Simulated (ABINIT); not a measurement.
The system is TiPd.

```
Pd Ti
1.0
     3.18000    0.00000    0.00000
     0.00000    3.18000    0.00000
     0.00000    0.00000    3.18000
Pd Ti
1 1
Direct
  0.00000 0.00000 0.00000
  0.50000 0.50000 0.50000
```

Base run:

- Program: ABINIT 10.8.3 (patched build)
- Functional: SOGGA
- Potentials or basis: JTH PAW PBE v2.0
- Cutoff: 626 eV
- k mesh: 8 × 8 × 8
- Occupations: fermi-dirac, width 0.05 eV
- Spin: no spin polarisation

Its results: band gap on the k mesh none (metal or under the smearing width); pressure -7.8 GPa.

After a change of settings the same cell gave: band gap on the k mesh none (metal or under the smearing width); pressure -11.1 GPa. Which change was it?
A. functional from SOGGA to PBE; potentials or basis from JTH PAW PBE v2.0 to SG15 NC PBE v1.2; cutoff from 626 eV to 1143 eV
B. functional from SOGGA to LDA-PZ; potentials or basis from JTH PAW PBE v2.0 to JTH PAW LDA v2.0
C. functional from SOGGA to PBEsol

B.

Caveats: the PAW data sets were made with another functional, which shifts forces and pressure a little (some runs).

Time and hardware: 5 timed runs behind this (inputs of 2 atoms) took 81 s to 2.2 min of wall time each (median 1.8 min), on one thread of Arm Neoverse V1. Of these: LDA band structure, 81 s; LDA-PZ band structure, 2.2 min. The times give a sense of scale, and aren't a controlled comparison. The hosts were shared with other jobs, which can slow a run.
